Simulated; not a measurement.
**TiAu: the effect of functional**

The system is TiAu.

```
Au Ti
1.0
     3.04505    0.00000    0.00000
    -1.52252    2.63709    0.00000
     0.00000    0.00000    4.64334
Au Ti
1 1
Direct
  0.33333 0.66667 0.50000
  0.00000 0.00000 0.00000
```

Measurements of this composition are mostly on another form, of space group No. 51.

The cell isn't the ideal one: volume scaled by 1.06.

Alike in all runs:

```yaml
Program: an electronic-structure code
Task: single point
Potentials_or_basis: built-in PAW
k_mesh: 10 × 10 × 6
Occupations: fermi-dirac, width 0.05 eV
Spin: no spin polarisation
```

Q: One run gave: pressure -12.9 GPa. Which functional did it use?
A. r2SCAN
B. LDA
C. PBEsol

A: C.

| functional | cutoff | pressure (GPa) |
| --- | --- | --- |
| LDA | 420 eV (not typed: the program's choice for these potentials) | -16.6 |
| PBEsol | 420 eV (not typed: the program's choice for these potentials) | -12.9 |
| r2SCAN | 500 eV (not typed: the program's choice for these potentials) | -9.7 |

Caveats: the PAW data sets come from PBE, with cores solved anew for the run's functional, which leaves a small shift of forces and pressure.

Runs at the PBE level aren't shown here.

Wall times with 2 atoms in the input: LDA single point, 3.2 s; PBEsol single point, 4.1 s; r2SCAN single point, 8 s. They ran on 2 threads of Intel Xeon at 2.5 GHz (Skylake/Cascade Lake). The times give a sense of scale, and aren't a controlled comparison. The hosts were shared, and the program was a development build.
